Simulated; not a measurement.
Wanted: the native input for a run.

* Task: band structure
* Functional: PBEsol
* Potentials or basis: built-in PAW
* Cutoff: 420 eV (not typed: the program's choice for these potentials)
* k mesh: 7 × 7 × 7
* Occupations: fermi-dirac, width 0.05 eV
* Spin: no spin polarisation
* Path: [["G", "X", "W", "K", "G", "L", "U", "W", "L", "K"], ["U", "X"]]
* Points for each segment of the path: 14

In2Au:

```xyz
3
Lattice="0.0000 3.2510 3.2510 3.2510 0.0000 3.2510 3.2510 3.2510 0.0000" Properties=species:S:1:pos:R:3 pbc="T T T"
Au    0.0000    0.0000    0.0000
In    4.8765    4.8765    4.8765
In    1.6255    1.6255    1.6255
```

One way to write it, as run:

input.yaml

```yaml
crystal:
  lattice:
    - [0.0, 3.251, 3.251]
    - [3.251, 0.0, 3.251]
    - [3.251, 3.251, 0.0]
  atoms:
    - { symbol: Au, position: [0.0, 0.0, 0.0] }
    - { symbol: In, position: [0.75, 0.75, 0.75] }
    - { symbol: In, position: [0.25, 0.25, 0.25] }
hamiltonian:
  xc: pbesol
  pseudopotentials: { kind: paw }
kpoints:
  mp_grid: { grid: [7, 7, 7] }
  band_path:
    path:
      - [[0.0, 0.0, 0.0], [0.5, 0.0, 0.5], [0.5, 0.25, 0.75], [0.375, 0.375, 0.75], [0.0, 0.0, 0.0], [0.5, 0.5, 0.5], [0.625, 0.25, 0.625], [0.5, 0.25, 0.75], [0.5, 0.5, 0.5], [0.375, 0.375, 0.75]]
      - [[0.625, 0.25, 0.625], [0.5, 0.0, 0.5]]
    npoints: 14
scf:
  occupations: { method: fermi_dirac, width: 0.05 }
  n_extra_bands: 7
output:
  forces: true
  stress: true
  eigenvalues: true
  fatbands: false
```

Potentials or basis: built-in PAW.

Launch:

```sh
$ dft run input.yaml --threads 2 --pin off --max-ram 5632MiB --backend cpu --events-out ev --progress --plain --runs-dir out
```

Results of the run:

| Property | Result |
| --- | --- |
| Pressure | 1.5 GPa |
| Band gap on the k mesh | none (metal or under the smearing width) |

Caveat: spin-orbit coupling is left out, which moves the levels of the heavy elements; the PAW data sets come from PBE, with cores solved anew for the run's functional, which leaves a small shift of forces and pressure.

It took 2.3 s on 2 threads of Intel(R) Xeon(R) 6975P-C (Granite Rapids), with other jobs on the host, peak memory 0.47 GiB.
